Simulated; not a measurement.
BaAu2: convergence with k mesh

The system is BaAu2.

```
Au Ba
1.0
     4.80400    0.00000    0.00000
    -2.40200    4.16039    0.00000
     0.00000    0.00000    4.11900
Au Ba
2 1
Cartesian
  2.3704 1.3495 2.0577
  0.0171 2.8297 2.0351
  -0.0389 0.0132 -0.0301
```

The cell isn't the ideal one: atoms moved at random, drawn with an rms of 0.05 Å.

| Item | Value |
| --- | --- |
| Program | unnamed code |
| Task | convergence study |
| Functional | r2SCAN |
| Potentials or basis | built-in PAW |
| Cutoff | 500 eV (not typed: the program's choice for these potentials) |
| k mesh | 2 × 2 × 2 |
| Occupations | methfessel-paxton, width 0.05 eV |
| Spin | no spin polarisation |

These are the settings of the first run; the series varies k mesh, with any setting tied to it.

Hardware: 2 threads of AMD EPYC 7571 (shared host).

| k mesh | energy less the tightest run, at zero smearing (meV/atom) | pressure (GPa) | largest force (eV/Å) | SCF cycles | CPU time (s) | peak memory (GiB) |
| --- | --- | --- | --- | --- | --- | --- |
| 2 × 2 × 2 | -97.97 | 2.47 | 0.501 | 8 | 14 | 0.54 |
| 3 × 3 × 3 | -51.63 | 1.86 | 0.555 | 7 | 23 | 0.52 |
| 4 × 4 × 4 | 9.23 | 2.15 | 0.484 | 8 | 46 | 0.55 |
| 5 × 5 × 5 | 5.10 | 2.13 | 0.541 | 8 | 75 | 0.57 |
| 6 × 6 × 6 | 0.26 | 2.00 | 0.537 | 8 | 120 | 0.65 |
| 7 × 7 × 7 | -1.78 | 2.17 | 0.541 | 8 | 180 | 0.78 |
| 9 × 9 × 9 | -0.74 | 2.08 | 0.527 | 8 | 370 | 1.1 |
| 11 × 11 × 11 | 0.00 | 2.08 | 0.539 | 8 | 690 | 1.7 |

Against the tightest run, the energy stays within 1 meV/atom from 9 × 9 × 9 on; the pressure stays within 0.1 GPa from 4 × 4 × 4 on. Not settled before the last step: the largest force (to 0.005 eV/Å). Meshes of other sizes hit other points, so gaps and Fermi surfaces needn't settle smoothly. The tightest run that finished is the yardstick and may itself not be fully converged.

Caveat, for the tightest run too: the PAW data sets come from PBE, with cores solved anew for the run's functional, which leaves a small shift of forces and pressure. Spin-orbit coupling is left out, which matters for the levels of Au, Ba.
